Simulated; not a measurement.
Crystal: CaC2.

```
CELL_PARAMETERS angstrom
-1.93430 1.93430 3.20211
1.93430 -1.93430 3.20211
1.93430 1.93430 -3.20211
ATOMIC_POSITIONS crystal
Ca 0.00000 0.00000 0.00000
C 0.40211 0.40211 0.00000
C 0.59789 0.59789 0.00000
```

The cell comes from a database or a generator and needn't be the stable form of this composition.

| Quantity | Value |
| --- | --- |
| Program | unnamed code |
| Task | relaxation of cell and atoms |
| Functional | PBEsol |
| Potentials or basis | built-in PAW |
| Cutoff | 420 eV (not typed: the program's choice for these potentials) |
| k mesh | 10 × 10 × 10 |
| Occupations | fermi-dirac, width 0.05 eV |
| Spin | no spin polarisation |

At the start: volume 15.97 Å³/atom.

Where does the relaxation end?

It ends after 7 steps and the volume is 15.42 Å³/atom (-3.5 %); space group I4/mmm (No. 139, to 0.05 Å).

The path:
```csv
step,energy change (eV),largest force (eV/Å),volume (Å³)
1,0.0000,0.5869,47.92
2,-0.0084,0.0704,44.95
3,-0.0150,0.0512,46.34
4,-0.0151,0.0100,46.29
5,-0.0133,0.0121,46.29
6,-0.0133,0.0017,46.25
7,-0.0133,0.0016,46.25
```

Final structure:
```yaml
crystal:
  lattice:
    - [-1.91001, 1.91001, 3.16916]
    - [1.91001, -1.91001, 3.16916]
    - [1.91001, 1.91001, -3.16916]
  atoms:
    - { symbol: Ca, position: [0.00000, 0.00000, 0.00000] }
    - { symbol: C, position: [0.40063, 0.40063, 0.00000] }
    - { symbol: C, position: [0.59937, 0.59937, 0.00000] }
```

Caveat: the plane-wave basis is chosen anew once the cell has moved, so the energies of steps on either side of that aren't comparable; the PAW data sets come from PBE, with cores solved anew for the run's functional, which leaves a small shift of forces and pressure.

Time and hardware: the PBEsol cell relaxation behind this (3 atoms in its input) took 13 s of wall time on 2 threads of Intel Xeon Platinum 8259CL (Skylake/Cascade Lake), with a peak memory of 0.44 GiB. Launch command: `dft run input.yaml --threads 2 --pin off --max-ram 5632MiB --backend cpu --events-out ev --progress --plain --runs-dir out`. The host was shared, and the program was a development build.
